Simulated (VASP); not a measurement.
Set up this calculation in VASP 6.6.1, as the native input.

```
Task                   : single point
Functional             : PBEsol
Potentials or basis    : VASP PAW PBE potentials, release 64 (Hf_pv, Se, S)
Cutoff                 : 520 eV
k mesh                 : 9 × 9 × 6
Occupations            : gaussian, width 0.05 eV
Spin                   : no spin polarisation
Dipole correction      : no
Further INCAR settings : ALGO = Normal; EDIFF = 1e-06; NBANDS = 18
```

The structure of HfSeS lies in POSCAR:

```
HfSeS
1.0
    3.7527599553      0.0000000000      0.0000000000
   -1.8763799776      3.2499854556      0.0000000000
    0.0000000000      0.0000000000      6.1144729825
Hf Se S
1 1 1
Direct
    0.6666666667      0.3333333333      0.9881210900
    0.0000000000      0.0000000000      0.2424842600
    0.3333333333      0.6666666667      0.7693946500
```

The cell comes from a database or a generator and needn't be the stable form of this composition.

These files were run (other wordings do the same):

INCAR

```
  ALGO = Normal
  EDIFF = 1E-6
  ENCUT = 520
  GGA = PS
  ISIF = 2
  ISMEAR = 0
  LASPH = T
  LCHARG = T
  LELF = T
  LREAL = F
  LVHAR = T
  LWAVE = F
  NBANDS = 18
  NELM = 100
  PREC = Accurate
  SIGMA = 0.05
```

KPOINTS

```
k-points
0
Gamma
  9 9 6
```

Potentials or basis: VASP PAW PBE potentials, release 64 (Hf_pv, Se, S).

Run with:

```bash
$ cat potpaw_PBE.64/Hf_pv/POTCAR potpaw_PBE.64/Se/POTCAR potpaw_PBE.64/S/POTCAR > POTCAR
$ mpirun -np 1 vasp_std > vasp.out
```

Results of the run:

| Item | Value |
| --- | --- |
| Pressure | -2.1 GPa |
| Largest force | 0.224 eV/Å |
| Band gap on the k mesh | 0.96 eV, indirect (least direct gap 1.61 eV) |

Caveat: the PAW data sets were made with another functional, which shifts forces and pressure a little; spin-orbit coupling is left out, which moves the levels of the heavy elements; an odd mesh through Γ misses points on the zone boundary, where band edges often lie; this functional lacks dispersion, which binds the layers, so the pressure and a relaxed spacing across them are unreliable.

Wall time 74 s on 1 thread of AMD EPYC 7R13 Processor (Zen 3), with other jobs on the host, peak memory 0.22 GiB.
